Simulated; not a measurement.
BN (Fmm2) from a database structure, relaxed with r2SCAN+rVV10. Space group Fmm2 (No. 42), orthorhombic; a = 2.502 Å, b = 6.586 Å, c = 4.327 Å in the conventional setting, 8.91 Å³ an atom. B has 3 N at 1.44 Å; N has 3 B at 1.44 Å.

```
B N
1.0
     0.00000    3.29286    2.16328
     1.25096    0.00000    2.16328
     1.25096    3.29286    0.00000
B N
1 1
Direct
  0.00011 0.00011 0.99989
  0.66659 0.66659 0.33341
```

3 runs of the program on this cell differ in the functional (and in the settings that go with it). Levels are in eV from each run's valence top; v1 is the last filled band, c1 the first empty one.

Run A, mean stress -2.7 GPa (compression positive):
```tsv
point	v2	v1	c1	c2
Γ	-1.85	-1.85	7.11	14.38
Y	-1.90	-1.84	13.03	14.30
T	-5.05	-2.00	5.71	12.46
```

Run B, mean stress -0.4 GPa (compression positive):
```tsv
point	v2	v1	c1	c2
Γ	-1.84	-1.84	6.18	13.11
Y	-1.89	-1.83	11.81	13.03
T	-4.95	-1.96	4.68	11.25
```

Run C, mean stress -0.4 GPa (compression positive):
```tsv
point	v2	v1	c1	c2
Γ	-1.85	-1.85	6.85	13.82
Y	-1.90	-1.84	12.51	13.75
T	-4.97	-1.97	5.37	11.97
```

Task: Match the runs to HSE06, DDH-PBE0, r2SCAN0.

Result: A is r2SCAN0, B is HSE06, C is DDH-PBE0. In order of the gap: HSE06 4.68, DDH-PBE0 5.37, r2SCAN0 5.71 eV.

Spin-unpolarised throughout; all numbers are computed.

The stress of a hybrid is loosely converged in these runs.

The meshes of the hybrids are coarse, so their gaps aren't converged to the digits shown.

Timing: 7 timed runs behind this (inputs of 2 atoms) took 2.8 to 58 s of wall time each (median 32 s), on 2 threads of Arm Neoverse V2. For example: PBE band structure, 2.8 s; r2SCAN+rVV10 relaxation, 26 s; HSE06 single point, 45 s; r2SCAN0 single point, 58 s. This isn't a like-for-like benchmark. The hosts were shared, and the program was a development build.
